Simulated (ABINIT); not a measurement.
# AlGaN2 (P3m1) in ABINIT: notebook

The runs below take AlGaN2 through band structure, with LDA, PBEsol, r2SCAN.

Everything below comes from runs of ABINIT 10.8.3 (patched build). Logs are shortened: lines on timing, memory, paths and dates and some standing lists are left out, and cuts for length are marked. The log counts tension as positive stress, the text compression.

**1. The crystal as given**

Symmetry: P3m1, No. 156, trigonal system. The conventional cell has a = 3.145 Å, b = 3.145 Å, c = 5.097 Å, α = 90.00°, β = 90.00°, γ = 120.00°. Around Ga (site symmetry 3m) lie 4 N at 1.93 to 1.96 Å. Al (site symmetry 3m) is surrounded by 4 N at 1.89 to 1.90 Å. N (site symmetry 3m) has 1 Al at 1.89 Å and 3 Ga at 1.93 Å as nearest neighbours. N (site symmetry 3m) is surrounded by 3 Al at 1.90 Å and 1 Ga at 1.96 Å.

The cell comes from a database or a generator and needn't be the stable form of this composition.

**2. Band structure, LDA**

run.abi

```
# Datasets: ground state, then fixed potential
ndtset 2

# Pseudopotentials
pp_dirpath "./"
pseudos "Ga.LDA_PW-JTH.xml, Al.LDA_PW-JTH.xml, N.LDA_PW-JTH.xml"

# Structure
acell 5.9437227819 5.9437227817 9.631733236
rprim
     1.0000000000     0.0000000000     0.0000000000
    -0.5000000000     0.8660254038     0.0000000000
     0.0000000000     0.0000000000     1.0000000000
ntypat 3
znucl 31 13 7
natom 4
typat 1 2 3 3
xred
     0.6666666667     0.3333333333     0.4971742100
     0.0000000000     0.0000000000     0.9992637700
     0.0000000000     0.0000000000     0.6281583900
     0.6666666667     0.3333333333     0.1118036400

# Plane-wave basis
ecut 26.0
pawecutdg 48.0

# Exchange and correlation
ixc 7

# Bands and occupations
occopt 3
tsmear 0.05 eV

# SCF cycle
nstep 100

# Output
iomode 3
prtwf 0
prteig 0
prtebands 0
prtden1 1
prtvha1 1
prtvclmb1 1
prtpot1 1

# Dataset 1
kptopt1 1
ngkpt1 10 10 5
nshiftk1 1
shiftk1 0.0 0.0 0.0
nband1 17
tolvrs1 1.0e-9

# Dataset 2: bands along G-M-K-G-A-L-H-A
iscf2 -2
getden2 1
nband2 23
nbdbuf2 4
tolwfr2 1.0e-11
kptopt2 -7
ndivsm2 6
prteig2 1
prtvol2 -3
kptbounds2
     0.0000000000     0.0000000000     0.0000000000
     0.5000000000     0.0000000000     0.0000000000
     0.3333333333     0.3333333333     0.0000000000
     0.0000000000     0.0000000000     0.0000000000
     0.0000000000     0.0000000000     0.5000000000
     0.5000000000     0.0000000000     0.5000000000
     0.3333333333     0.3333333333     0.5000000000
     0.0000000000     0.0000000000     0.5000000000
```

Potentials or basis: JTH PAW LDA v2.0.

Command:

```sh
$ abinit run.abi > log 2>&1
```

run.abo:

```text
.Version 10.8.3 of ABINIT
 DATASET    1 : space group P3 m 1 (#156); Bravais hP (primitive hexag.)
================================================================================
 Values of the parameters that define the memory need for DATASET  1.
     intxc =       0    ionmov =       0      iscf =      17    lmnmax =      18
     lnmax =       6     mgfft =      48  mpssoang =       3    mqgrid =    3004
     natom =       4  nloc_mem =       2    nspden =       1   nspinor =       1
    nsppol =       1      nsym =       6    n1xccc =       1    ntypat =       3
    occopt =       3   xclevel =       1
       mpw =        1880          nfft =       43200          nkpt =          58
 PAW method is used; the additional fine FFT grid is defined by:
   mgfftf=        64    nfftf =    102400
================================================================================
================================================================================

 DATASET    2 : space group P3 m 1 (#156); Bravais hP (primitive hexag.)
================================================================================
 Values of the parameters that define the memory need for DATASET  2.
     intxc =       0    ionmov =       0      iscf =      -2    lmnmax =      18
     lnmax =       6     mgfft =      48  mpssoang =       3    mqgrid =    3004
     natom =       4  nloc_mem =       2    nspden =       1   nspinor =       1
    nsppol =       1      nsym =       6    n1xccc =       1    ntypat =       3
    occopt =       3   xclevel =       1
       mpw =        1886          nfft =       43200          nkpt =          67
 PAW method is used; the additional fine FFT grid is defined by:
   mgfftf=        64    nfftf =    102400
================================================================================
================================================================================

--------------------------------------------------------------------------------
------------- Echo of variables that govern the present computation ------------
--------------------------------------------------------------------------------
 -outvars: echo values of preprocessed input variables --------
            acell      5.9437227819E+00  5.9437227817E+00  9.6317332360E+00 Bohr
              amu      6.97230000E+01  2.69815390E+01  1.40067400E+01
             ecut      2.60000000E+01 Hartree
           getden1          0
           getden2          1
             iscf1         17
             iscf2         -2
              ixc           7
           jdtset        1    2
           kptopt1          1
           kptopt2         -7
         kptrlatt       10    0    0      0   10    0      0    0    5
          kptrlen1     4.81586662E+01
[... 912 lines left out ...]
    1      1.57264132116124     0.90796488990515     2.53404411194171
    2      0.00000000015726    -0.00000000009080     5.09314124046213
    3      0.00000000015726    -0.00000000009080     3.20165655725845
    4      1.57264132116124     0.90796488990515     0.56985127131926
 length scales=  5.943722781900  5.943722781700  9.631733236000 bohr
              =  3.145282641973  3.145282641867  5.096893726530 angstroms
 Eigenvalues (hartree) for nkpt=  67  k points:
 kpt#   1, nband= 23, wtk=  1.00000, kpt=  0.0000  0.0000  0.0000 (reduced coord)
  -0.33433   -0.28868   -0.24986   -0.24986   -0.23993   -0.23993   -0.20680   -0.00820
   0.19613    0.19613    0.23233    0.23678    0.23678    0.34284    0.43700    0.58850
   0.61736    0.61736    0.66595    0.68051    0.68051    0.77240    0.78402
 kpt#   2, nband= 23, wtk=  1.00000, kpt=  0.0455  0.0000  0.0000 (reduced coord)
  -0.33347   -0.28843   -0.24973   -0.24970   -0.24005   -0.23994   -0.20627   -0.00706
   0.19113    0.19491    0.22863    0.23335    0.23608    0.34885    0.44142    0.58567
   0.61185    0.61972    0.66443    0.67816    0.68189    0.75509    0.77898
 kpt#   3, nband= 23, wtk=  1.00000, kpt=  0.0909  0.0000  0.0000 (reduced coord)
  -0.33094   -0.28769   -0.24930   -0.24926   -0.24040   -0.23995   -0.20469   -0.00365
   0.17733    0.19140    0.21275    0.23128    0.23404    0.36336    0.45319    0.57624
   0.59921    0.62635    0.65663    0.67701    0.68541    0.73432    0.76950
 kpt#   4, nband= 23, wtk=  1.00000, kpt=  0.1364  0.0000  0.0000 (reduced coord)
  -0.32691   -0.28655   -0.24858   -0.24847   -0.24087   -0.23996   -0.20220    0.00195
   0.15728    0.18608    0.19214    0.22821    0.23085    0.38111    0.46826    0.56144
   0.58352    0.63556    0.64633    0.67776    0.68955    0.71751    0.76410
 kpt#   5, nband= 23, wtk=  1.00000, kpt=  0.1818  0.0000  0.0000 (reduced coord)
[... 237 lines left out ...]
   0.11931    0.18174    0.19654    0.19931    0.21715    0.43832    0.46342    0.53582
   0.55527    0.61553    0.64185    0.64548    0.66249    0.81671    0.84072
 kpt#  65, nband= 23, wtk=  1.00000, kpt=  0.0513  0.0513  0.5000 (reduced coord)
  -0.31449   -0.29474   -0.24937   -0.24907   -0.24097   -0.24000   -0.23393    0.08179
   0.12205    0.19219    0.20053    0.21342    0.22368    0.42781    0.45355    0.55365
   0.55874    0.62312    0.63367    0.63991    0.65347    0.83086    0.85274
 kpt#  66, nband= 23, wtk=  1.00000, kpt=  0.0256  0.0256  0.5000 (reduced coord)
  -0.31604   -0.29676   -0.24973   -0.24969   -0.24031   -0.23998   -0.23563    0.08187
   0.12290    0.20045    0.20283    0.22452    0.22753    0.41880    0.44590    0.55909
   0.57482    0.62136    0.62636    0.64146    0.64667    0.84377    0.86104
 kpt#  67, nband= 23, wtk=  1.00000, kpt=  0.0000  0.0000  0.5000 (reduced coord)
  -0.31659   -0.29746   -0.24986   -0.24986   -0.23998   -0.23998   -0.23631    0.08183
   0.12306    0.20358    0.20358    0.22879    0.22879    0.41519    0.44302    0.55991
   0.58538    0.61965    0.61965    0.64418    0.64418    0.84937    0.86442

== END DATASET(S) ==============================================================
================================================================================

 -outvars: echo values of variables after computation  --------
            acell      5.9437227819E+00  5.9437227817E+00  9.6317332360E+00 Bohr
           etotal1    -1.0165850102E+02
            fcart1    -8.0411645133E-28  1.2358386561E-27  3.1619271905E-04
                       5.6627919108E-29 -1.3012269448E-27  3.3080674324E-04
                       1.3703956424E-27 -8.5658658177E-28 -3.0463961753E-03
                      -6.2290711019E-28  9.2197487043E-28  2.3993967130E-03
            rprim      1.0000000000E+00  0.0000000000E+00  0.0000000000E+00
                      -5.0000000000E-01  8.6602540380E-01  0.0000000000E+00
                       0.0000000000E+00  0.0000000000E+00  1.0000000000E+00
           strten1     1.7970505251E-04  1.7970505274E-04  1.7120744102E-04
                       0.0000000000E+00  0.0000000000E+00 -1.4110365928E-13
           xangst      1.5726413212E+00  9.0796488991E-01  2.5340441119E+00
                       1.5726414511E-10 -9.0796496512E-11  5.0931412405E+00
                       1.5726414511E-10 -9.0796496512E-11  3.2016565573E+00
                       1.5726413212E+00  9.0796488991E-01  5.6985127132E-01
             xred      6.6666666670E-01  3.3333333330E-01  4.9717421000E-01
                       3.3333336091E-11 -3.3333336091E-11  9.9926377000E-01
                       3.3333336091E-11 -3.3333336091E-11  6.2815839000E-01
                       6.6666666670E-01  3.3333333330E-01  1.1180364000E-01
 Calculation completed.
```

Wall time 98 s (1 thread of Arm Neoverse V2, shared host); peak memory 0.14 GiB.

What came out:

```
Free energy                                           : -2766.2687 eV
Pressure                                              : -5.2 GPa
Largest force                                         : 0.157 eV/Å
Band gap on the k mesh                                : 2.89 eV, direct
Band gap along the path                               : 2.89 eV, direct
Valence electrons inside the program's atomic spheres : Ga 11.22; Al 0.91; N 2.57, 2.60
```

Forces in eV/Å, atoms in the order of the input:
```
Ga   0.000  0.000  0.016
Al   0.000  0.000  0.017
N    0.000  0.000 -0.157
N    0.000  0.000  0.123
```

Levels at the corners of the path, in eV from the valence-band top:
```csv
point,band 10,band 11,band 12,band 13,band 14,band 15,band 16,band 17
Γ,-1.11,-0.12,0.00,0.00,2.89,5.45,9.57,10.36
M,-3.90,-2.47,-2.12,-0.87,5.10,5.75,6.68,9.62
K,-4.08,-2.93,-2.68,-2.63,4.86,8.11,8.20,8.66
Γ,-1.11,-0.12,0.00,0.00,2.89,5.45,9.57,10.36
A,-0.90,-0.90,-0.22,-0.22,4.85,5.61,8.79,9.49
L,-1.96,-1.85,-1.65,-1.44,4.43,4.98,7.62,8.88
H,-4.23,-3.99,-1.31,-1.11,6.44,6.84,7.15,7.53
A,-0.90,-0.90,-0.22,-0.22,4.85,5.61,8.79,9.49
```

**3. Band structure, PBEsol**

run.abi: that of step 2 with these lines changed.

```diff
@@ -5,3 +5,3 @@
 pp_dirpath "./"
-pseudos "Ga.LDA_PW-JTH.xml, Al.LDA_PW-JTH.xml, N.LDA_PW-JTH.xml"
+pseudos "Ga.GGA_PBE-JTH.xml, Al.GGA_PBE-JTH.xml, N.GGA_PBE-JTH.xml"
 
@@ -26,5 +26,6 @@
 pawecutdg 48.0
+pawxcdev 0
 
 # Exchange and correlation
-ixc 7
+ixc -116133
```

Potentials or basis: JTH PAW PBE v2.0.

Command:

```sh
$ abinit run.abi > log 2>&1
```

Wall time 1.8 min (1 thread of Arm Neoverse V2, shared host); peak memory 0.18 GiB.

The run converged. Its results:

- Free energy: -2756.3237 eV
- Pressure: 1.0 GPa
- Largest force: 0.152 eV/Å
- Band gap on the k mesh: 2.81 eV, direct
- Band gap along the path: 2.81 eV, direct
- Valence electrons inside the program's atomic spheres: Ga 11.20; Al 0.89; N 2.57, 2.60

Forces in eV/Å, atoms in the order of the input:
```
Ga   0.000  0.000 -0.013
Al   0.000  0.000  0.055
N    0.000  0.000 -0.152
N    0.000  0.000  0.110
```

Levels at the corners of the path, in eV from the valence-band top:
| point | band 9 | band 10 | band 11 | band 12 | band 13 | band 14 | band 15 | band 16 | band 17 | band 18 |
| --- | --- | --- | --- | --- | --- | --- | --- | --- | --- | --- |
| Γ | -1.11 | -1.11 | -0.12 | 0.00 | 0.00 | 2.81 | 5.45 | 9.60 | 10.43 | 10.43 |
| M | -4.69 | -3.91 | -2.48 | -2.13 | -0.87 | 5.10 | 5.75 | 6.70 | 9.66 | 10.45 |
| K | -5.17 | -4.08 | -2.94 | -2.69 | -2.64 | 4.83 | 8.20 | 8.20 | 8.67 | 10.46 |
| Γ | -1.11 | -1.11 | -0.12 | 0.00 | 0.00 | 2.81 | 5.45 | 9.60 | 10.43 | 10.43 |
| A | -3.12 | -0.91 | -0.91 | -0.22 | -0.22 | 4.85 | 5.56 | 8.86 | 9.52 | 10.48 |
| L | -5.77 | -1.97 | -1.85 | -1.65 | -1.45 | 4.41 | 4.96 | 7.69 | 8.92 | 10.19 |
| H | -5.02 | -4.25 | -4.01 | -1.31 | -1.11 | 6.47 | 6.84 | 7.13 | 7.53 | 9.80 |
| A | -3.12 | -0.91 | -0.91 | -0.22 | -0.22 | 4.85 | 5.56 | 8.86 | 9.52 | 10.48 |

Caveat: the PAW data sets were made with another functional, which shifts forces and pressure a little.

(Continued in part 2 of 2.)
